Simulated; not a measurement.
A crystal relaxed with r2SCAN+rVV10 in a PAW code has space group P3m1 (No. 156) and a = 3.690 Å, c = 6.049 Å.

```json
{"atom": "Hf", "site": "1c", "x": "0.6667", "y": "0.3333", "z": "0.9879"}
{"atom": "Se", "site": "1a", "x": "0.0000", "y": "0.0000", "z": "0.2535"}
{"atom": "Xx", "site": "1b", "x": "0.3333", "y": "0.6667", "z": "0.7586"}
```

The r2SCAN gap is indirect, 1.03 eV (Γ to L), below the direct gap of 1.93 eV at Γ. With HSE06 the valence top lies at Γ and the conduction bottom at L, 1.43 eV higher; the smallest vertical gap, at Γ, is 2.45 eV. Meshes: r2SCAN 12×12×4, HSE06 6×6×4.

Question: Which element is Xx?
A. S
B. O
C. Te

Answer: A. Xx is S: HfSeS (P3m1) from a database structure. Hf has 3 S at 2.54 Å and 3 Se at 2.67 Å; Se has 3 Hf at 2.67 Å; S has 3 Hf at 2.54 Å.

(Simulation; spin polarisation is off.)

Spin-orbit coupling is left out, which matters wherever the heavy atoms make up the band edges.

The meshes of the hybrids are coarse, so their gaps aren't converged to the digits shown.

Time and hardware: 7 timed runs behind this (inputs of 3 atoms) needed 15 s to 5.2 min of wall time each (median 1.8 min), on 2 threads of Arm Neoverse N1. The hosts were shared with other jobs. The program was a development build.
